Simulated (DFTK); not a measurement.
## RbH under changes of volume

One of the cells (27.503 Å³/atom); the others are scaled copies at fixed shape and fractional positions:

```
CELL_PARAMETERS angstrom
0.00000 3.01850 3.01850
3.01850 0.00000 3.01850
3.01850 3.01850 0.00000
ATOMIC_POSITIONS crystal
Rb 0.00000 0.00000 0.00000
H 0.50000 0.50000 0.50000
```

```yaml
Program: DFTK 0.8.2
Functional: PBEsol
Potentials_or_basis: dojo.nc.sr.pbesol.v0_4_1.standard.upf (PBEsol)
Cutoff: 980 eV
k_mesh: 8 × 8 × 8
Occupations: fermi-dirac, width 0.05 eV
Spin: no spin polarisation
```

```tsv
volume (Å³/atom)	energy over the lowest point (meV/atom)	pressure (GPa)	gap on the mesh (eV)
25.852	0.00	0.1	2.69
26.402	0.17	-0.2	2.71
26.953	1.18	-0.4	2.72
27.503	2.94	-0.6	2.73
28.053	5.40	-0.8	2.74
28.603	8.47	-1.0	2.75
29.153	?	?	?
```

**Question.** What does the run at 29.153 Å³/atom give?

**Answer.** Energy over the lowest point 12.10 meV/atom; pressure -1.1 GPa; gap on the mesh 2.76 eV.

Worked out: A Birch-Murnaghan fit of order 3 (a polynomial in V^(-2/3)) to the other rows has its minimum at 26.02 Å³/atom with B0 = V·E''(V) = 12.3 GPa and B' = 3.7. It gives 12.11 meV/atom at 29.153 Å³/atom, against the run's 12.10, and -dE/dV = -1.1 GPa, against -1.1. A straight line through the other rows of the gap, of slope 0.566 eV per unit of ln V (its deformation potential), extrapolates to 2.76 eV, against the run's 2.76.

Energies are extrapolated to zero smearing.

A mesh can miss the band edges. Spin-orbit coupling on Rb is left out.

Time and hardware: 7 timed runs behind this (PBEsol single point; inputs of 2 atoms) took 74 to 83 s of wall time each (median 77 s), on one thread of AMD EPYC 7R43 (Zen 3). Launch command: `julia --threads=1 run.jl`. The hosts were shared with other jobs, which can slow a run.
